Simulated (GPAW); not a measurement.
# HoBi (Fm-3m) in GPAW: convergence with convergence criteria

Aim: find how far convergence criteria must go before the results for HoBi settle, at PBE. This setting moves, with any that are tied to it; all else stays.

Everything below comes from runs of GPAW 26.7.0. Logs are shortened: lines on timing, memory, paths and dates and some standing lists are left out, and cuts for length are marked. The log counts tension as positive stress, the text compression.

## (1) The crystal as given

It takes space group Fm-3m (No. 225, cubic). The conventional cell has a = 6.228 Å, b = 6.228 Å, c = 6.228 Å, α = 90.00°, β = 90.00°, γ = 90.00°. Bi (site symmetry m-3m) has 6 Ho at 3.11 Å as nearest neighbours. Around Ho (site symmetry m-3m) lie 6 Bi at 3.11 Å.

## (2) With convergence criteria density=0.001 energy=0.01 eigenstates=0.0001

run.py

```python
from ase.dft.bandgap import bandgap
from ase.io import read, write
from ase.units import GPa
from gpaw import GPAW, PW

atoms = read('POSCAR')
atoms.set_initial_magnetic_moments([0.0, 4.0])

calc = GPAW(mode=PW(800),
            xc='PBE',
            kpts={'size': (6, 6, 6), 'gamma': True},
            occupations={'name': 'fermi-dirac', 'width': 0.05},
            nbands=33,
            convergence={'density': 0.001, 'energy': 0.01, 'eigenstates': 0.0001},
            maxiter=100,
            txt='gpaw.txt')
atoms.calc = calc
energy = atoms.get_potential_energy()
forces = atoms.get_forces()
stress = atoms.get_stress()
calc.write('gs.gpw')
write('result.traj', atoms)
print(f'Energy: {energy:.6f} eV')
print('Forces (eV/A):')
print(forces.round(4))
print('Stress (GPa):', (stress / GPa).round(3))
print('Moments:', calc.get_magnetic_moments().round(3))
print('Fermi level:', round(calc.get_fermi_level(), 4), 'eV')
print(f'Gap: {bandgap(calc)[0]:.4f} eV, direct: {bandgap(calc, direct=True)[0]:.4f} eV')
```

POSCAR

```
HoBi
1.0
    0.0000000000      3.1140000000      3.1140000000
    3.1140000000      0.0000000000      3.1140000000
    3.1140000000      3.1140000000      0.0000000000
Bi Ho
1 1
Direct
    0.5000000000      0.5000000000      0.5000000000
    0.0000000000      0.0000000000      0.0000000000
```

Potentials or basis: GPAW PAW data sets (gpaw-data 1.2.1), pw.

Command:

```sh
> OMP_NUM_THREADS=1 python run.py
```

gpaw.txt:

```text
__  _  _
 | _ |_)|_||  |
 |__||  | ||/\| - 26.7.0

Input parameters:
  mode=PW(ecut=800.0),
  convergence={'density': 0.001, 'energy': 0.01, 'eigenstates': 0.0001},
  kpts=MonkhorstPack(size=(6, 6, 6), gamma=True),
  maxiter=100,
  nbands=33,
  occupations=Occupations(name='fermi-dirac', width=0.05),
  xc=XC(name='PBE')

Diagonalizing LCAO Hamiltonian
Converting LCAO to pw mode

                Bi

       Ho

Atoms  # Å, Bohr magnetons
|   | symbol |        x |        y |        z |    initial magnetic moments |
|---|--------|----------|----------|----------|-----------------------------|
| 0 |     Bi | 3.114000 | 3.114000 | 3.114000 | ( 0.0000,  0.0000,  0.0000) |
| 1 |     Ho | 0.000000 | 0.000000 | 0.000000 | ( 0.0000,  0.0000,  4.0000) |

Unit cell  # Å
| periodic |        x |        y |        z |  lengths |    angles |
|----------|----------|----------|----------|----------|-----------|
|      yes | 0.000000 | 3.114000 | 3.114000 | 4.403861 | 60.000000 |
|      yes | 3.114000 | 0.000000 | 3.114000 | 4.403861 | 60.000000 |
|      yes | 3.114000 | 3.114000 | 0.000000 | 4.403861 | 60.000000 |

Number of symmetries: 48
Symmetry operations  # r_c * U_cc + t_c -> r_c
|    | kind |            matrix            |
|----|------|------------------------------|
|  0 |  σ   |  1, 0, 0,  1, 0,-1,  1,-1, 0 |
|  1 |  C2  |  1, 0, 0,  1,-1, 0,  1, 0,-1 |
|  2 |  E   |  1, 0, 0,  0, 1, 0,  0, 0, 1 |
|  3 |  σ   |  1, 0, 0,  0, 0, 1,  0, 1, 0 |
|  4 |  C4  |  1, 0,-1,  1, 0, 0,  1,-1, 0 |
|  5 |  S6  |  1, 0,-1,  1,-1, 0,  1, 0, 0 |
|  6 |  σ   |  1, 0,-1,  0, 1,-1,  0, 0,-1 |
|  7 |  C3  |  1, 0,-1,  0, 0,-1,  0, 1,-1 |
|  8 |  S6  |  1,-1, 0,  1, 0, 0,  1, 0,-1 |
|  9 |  C4  |  1,-1, 0,  1, 0,-1,  1, 0, 0 |
| 10 |  C3  |  1,-1, 0,  0,-1, 1,  0,-1, 0 |
| 11 |  σ   |  1,-1, 0,  0,-1, 0,  0,-1, 1 |
| 12 |  σ   |  0, 1, 0,  1, 0, 0,  0, 0, 1 |
| 13 |  C4  |  0, 1, 0,  0, 1,-1, -1, 1, 0 |
| 14 |  C3  |  0, 1, 0,  0, 0, 1,  1, 0, 0 |
| 15 |  S6  |  0, 1, 0, -1, 1, 0,  0, 1,-1 |
| 16 |  C2  |  0, 1,-1,  1, 0,-1,  0, 0,-1 |
| 17 |  σ   |  0, 1,-1,  0, 1, 0, -1, 1, 0 |
| 18 |  S4  |  0, 1,-1,  0, 0,-1,  1, 0,-1 |
| 19 |  C4  |  0, 1,-1, -1, 1, 0,  0, 1, 0 |
| 20 |  C3  |  0, 0, 1,  1, 0, 0,  0, 1, 0 |
| 21 |  σ   |  0, 0, 1,  0, 1, 0,  1, 0, 0 |
| 22 |  S6  |  0, 0, 1,  0,-1, 1, -1, 0, 1 |
| 23 |  C4  |  0, 0, 1, -1, 0, 1,  0,-1, 1 |
| 24 |  S4  |  0, 0,-1,  1, 0,-1,  0, 1,-1 |
| 25 |  C3  |  0, 0,-1,  0, 1,-1,  1, 0,-1 |
| 26 |  C2  |  0, 0,-1,  0,-1, 0, -1, 0, 0 |
| 27 |  S6  |  0, 0,-1, -1, 0, 0,  0,-1, 0 |
| 28 |  S4  |  0,-1, 1,  1,-1, 0,  0,-1, 0 |
| 29 |  C4  |  0,-1, 1,  0, 0, 1, -1, 0, 1 |
| 30 |  C2  |  0,-1, 1,  0,-1, 0,  1,-1, 0 |
| 31 |  σ   |  0,-1, 1, -1, 0, 1,  0, 0, 1 |
| 32 |  C3  |  0,-1, 0,  1,-1, 0,  0,-1, 1 |
| 33 |  S6  |  0,-1, 0,  0, 0,-1, -1, 0, 0 |
| 34 |  S4  |  0,-1, 0,  0,-1, 1,  1,-1, 0 |
| 35 |  C2  |  0,-1, 0, -1, 0, 0,  0, 0,-1 |
| 36 |  C2  | -1, 1, 0,  0, 1, 0,  0, 1,-1 |
| 37 |  S6  | -1, 1, 0,  0, 1,-1,  0, 1, 0 |
| 38 |  S4  | -1, 1, 0, -1, 0, 1, -1, 0, 0 |
| 39 |  C3  | -1, 1, 0, -1, 0, 0, -1, 0, 1 |
| 40 |  S6  | -1, 0, 1,  0, 0, 1,  0,-1, 1 |
| 41 |  C2  | -1, 0, 1,  0,-1, 1,  0, 0, 1 |
| 42 |  C3  | -1, 0, 1, -1, 1, 0, -1, 0, 0 |
| 43 |  S4  | -1, 0, 1, -1, 0, 0, -1, 1, 0 |
| 44 |  C2  | -1, 0, 0,  0, 0,-1,  0,-1, 0 |
| 45 |  i   | -1, 0, 0,  0,-1, 0,  0, 0,-1 |
| 46 |  σ   | -1, 0, 0, -1, 1, 0, -1, 0, 1 |
[... 99 lines left out ...]
    Using partial waves for Ho as LCAO basis

Reference energy: -928155.342465  # eV

eigensolver:
  PPCG
  Converge bands: occupied
  niter=2

density mixing:
  MSR1-Mixer
  Pratt-step length: 0.05
  Maximum mixing coefficient: 0.75
  Old densities: 10
  SVD Regularization: 0.005
  Good broyden scale: 1.0
  Trust region scale: 1.0
  Backstep threshold: 4.0
  History deletion threshold: 6.0
  Fourier metric: weight=20.0, sigma=0.015

occupation numbers:
  Fermi-Dirac:
    width: 0.0500  # eV

poisson solver:
  ecut: 6400.0  # eV

xc functional:
  name: PBE with 2 nearest neighbor stencil

convergence criteria:
- Maximum integral of absolute [dens]ity change: 0.001 electrons / valence electron
- Maximum [total energy] change in last 3 cyles: 0.01 eV / valence electron
- Maximum integral of absolute [eigenst]ate change: 0.0001 eV^2 / valence electron
maximum number of iterations: 100

SCF iterations
|iter     | |      energy | eigst |  dens |  magmom |
|---------|-|-------------|-------|-------|---------|
|iter:   1| |  -25.297703 | +0.11 |       |  +3.8302|
|iter:   2| |  -10.075927 | -1.01 | -0.51 |  +3.6439|
|iter:   3| |   -9.920517 | -2.12 | -1.27 |  +3.6128|
|iter:   4| |   -9.891299c| -3.41 | -1.27 |  +3.6247|
|iter:   5| |   -9.918235c| -2.58 | -1.39 |  +3.6604|
|iter:   6| |   -9.914054c| -3.40 | -1.73 |  +3.6805|
|iter:   7| |   -9.912902c| -3.68 | -1.99 |  +3.6811|
|iter:   8| |   -9.913318c| -4.46c| -2.40 |  +3.6784|
|iter:   9| |   -9.913354c| -4.75c| -2.69 |  +3.6803|
|iter:  10| |   -9.913444c| -4.72c| -3.38c|  +3.6837|

Converged in 10 steps
Energy contributions relative to reference atoms: (reference = -928155.342465)

Energy contributions:
  Kinetic:         -35.211983
  Coulomb:          32.621544
  Zero:             -0.444405
  External:          0.000000
  Xc:               -6.777162
  Entropy:          -0.202876
  Spinorbit:         0.000000
  ----------------------------
  Free energy:     -10.014882
  Extrapolated:     -9.913444

dipole moment: (-31.744049, -31.744049, -31.744049)  # |e|*Ang

Total magnetic moment: (0.000000, 0.000000, 3.683663)

Local magnetic moments
|        x |        y |        z |
|----------|----------|----------|
| 0.000000 | 0.000000 | 0.016718 |  # Bi   0
| 0.000000 | 0.000000 | 3.562313 |  # Ho   1

Fermi level: 7.559
Eigenvalues  # (at kpt = [0.000, 0.000, 0.000])
| band index |      eig [eV] | occ [0-1] |      eig [eV] | occ [0-1] |
|------------|---------------|-----------|---------------|-----------|
|          0 |       -40.430 |     1.000 |       -38.868 |     1.000 |
|        ... |               |           |               |           |
|          8 |       -14.280 |     1.000 |       -14.217 |     1.000 |
|          9 |        -3.341 |     1.000 |        -3.285 |     1.000 |
|         10 |         4.693 |     1.000 |         7.255 |     0.998 |
|         11 |         4.693 |     1.000 |         7.255 |     0.998 |
|         12 |         4.693 |     1.000 |         7.255 |     0.998 |
|         13 |         4.845 |     1.000 |         7.489 |     0.802 |
|         14 |         4.845 |     1.000 |         7.579 |     0.403 |
|         15 |         4.845 |     1.000 |         7.579 |     0.403 |
|         16 |         4.884 |     1.000 |         7.579 |     0.403 |
|         17 |         9.064 |     0.000 |         9.384 |     0.000 |
|         18 |         9.064 |     0.000 |         9.384 |     0.000 |
|         19 |         9.064 |     0.000 |         9.384 |     0.000 |
|         20 |         9.553 |     0.000 |         9.805 |     0.000 |
|         21 |         9.553 |     0.000 |         9.805 |     0.000 |
|         22 |         9.553 |     0.000 |         9.805 |     0.000 |
|        ... |               |           |               |           |
|         32 |        21.120 |     0.000 |        21.534 |     0.000 |

No gap
No difference between direct/indirect transitions

Forces  # eV/Ang
|       x |       y |       z |
|---------|---------|---------|
| 0.00000 | 0.00000 | 0.00000 |  # Bi   0
| 0.00000 | 0.00000 | 0.00000 |  # Ho   1

Stress tensor  # eV/Ang^3
|         x |         y |         z |
|-----------|-----------|-----------|
| -0.027107 |  0.000000 |  0.000000 |
|  0.000000 | -0.027107 | -0.000000 |
|  0.000000 | -0.000000 | -0.027107 |

# Writing to gs.gpw (mode='')
```

Wall time 2.3 min (1 thread of Arm Neoverse N1, shared host); peak memory 0.28 GiB.

Results:

```yaml
Free_energy: -10.0149 eV
Pressure: 4.3 GPa
Band_gap_on_the_k_mesh: none (metal or under the smearing width)
Net_moment: 3.68 μB per cell
Site_moments: Bi +0.02; Ho +3.56 μB
```

## (3) With convergence criteria default

Edit run.py of step 2 so:

```diff
@@ -13,3 +13,2 @@
             nbands=33,
-            convergence={'density': 0.001, 'energy': 0.01, 'eigenstates': 0.0001},
             maxiter=100,
```

POSCAR is that of step 2.

Potentials or basis: GPAW PAW data sets (gpaw-data 1.2.1), pw.

Command:

```sh
> OMP_NUM_THREADS=1 python run.py
```

It took 3 min on 1 thread of Arm Neoverse N1, shared host; peak memory 0.28 GiB.

The run converged. Its results:

```
Free energy            : -10.0149 eV
Pressure               : 4.3 GPa
Band gap on the k mesh : none (metal or under the smearing width)
Net moment             : 3.69 μB per cell
Site moments           : Bi +0.02; Ho +3.56 μB
```

## (4) With convergence criteria density=1e-05 energy=1e-05

Edit run.py of step 3 so:

```diff
@@ -13,2 +13,3 @@
             nbands=33,
+            convergence={'density': 1e-05, 'energy': 1e-05},
             maxiter=100,
```

POSCAR is that of step 3.

Command:

```sh
> OMP_NUM_THREADS=1 python run.py
```

Wall time 3.4 min (1 thread of Arm Neoverse N1, shared host); peak memory 0.28 GiB.

Results (log left out):

```yaml
Free_energy: -10.0149 eV
Pressure: 4.3 GPa
Band_gap_on_the_k_mesh: none (metal or under the smearing width)
Net_moment: 3.69 μB per cell
Site_moments: Bi +0.02; Ho +3.56 μB
```

## (5) With convergence criteria density=1e-05 forces=0.0001

Edit run.py of step 4 so:

```diff
@@ -13,3 +13,3 @@
             nbands=33,
-            convergence={'density': 1e-05, 'energy': 1e-05},
+            convergence={'density': 1e-05, 'forces': 0.0001},
             maxiter=100,
```

POSCAR is that of step 4.

Command:

```sh
> OMP_NUM_THREADS=1 python run.py
```

Run time: 3.6 min. Hardware: 1 thread of Arm Neoverse N1, shared host; peak memory 0.28 GiB.

Results (log left out):

```
Free energy            : -10.0149 eV
Pressure               : 4.3 GPa
Band gap on the k mesh : none (metal or under the smearing width)
Net moment             : 3.69 μB per cell
Site moments           : Bi +0.02; Ho +3.56 μB
```

## (6) With convergence criteria density=1e-06 energy=1e-06 eigenstates=1e-10

Edit run.py of step 5 so:

```diff
@@ -13,3 +13,3 @@
             nbands=33,
-            convergence={'density': 1e-05, 'forces': 0.0001},
+            convergence={'density': 1e-06, 'energy': 1e-06, 'eigenstates': 1e-10},
             maxiter=100,
```

POSCAR is that of step 5.

Potentials or basis: GPAW PAW data sets (gpaw-data 1.2.1), pw.

Command:

```sh
> OMP_NUM_THREADS=1 python run.py
```

Run time: 3.9 min. Hardware: 1 thread of Arm Neoverse N1, shared host; peak memory 0.28 GiB.

The run converged. Its results:

| Item | Value |
| --- | --- |
| Free energy | -10.0149 eV |
| Pressure | 4.3 GPa |
| Band gap on the k mesh | none (metal or under the smearing width) |
| Net moment | 3.69 μB per cell |
| Site moments | Bi +0.02; Ho +3.56 μB |

## (7) The series at a glance

```tsv
convergence criteria	energy less the tightest run, at zero smearing (meV/atom)	SCF cycles	CPU time (s)	peak memory (GiB)
density=0.001 energy=0.01 eigenstates=0.0001	0.07	10	140	0.28
default	0.00	13	180	0.28
density=1e-05 energy=1e-05	0.00	16	200	0.28
density=1e-05 forces=0.0001	0.00	17	220	0.28
density=1e-06 energy=1e-06 eigenstates=1e-10	0.00	18	230	0.28
```

Against the tightest run, the energy stays within 1 meV/atom from density=0.001 energy=0.01 eigenstates=0.0001 on. The tightest run that finished is the yardstick and may itself not be fully converged.

Caveats: one-centre terms of the f shell are cut off; the magnetic or orbital state may not be the lowest; spin-orbit coupling is left out, which moves the levels of the heavy elements; without U or exact exchange the f levels are misplaced, which can close gaps and shift moments and volumes.
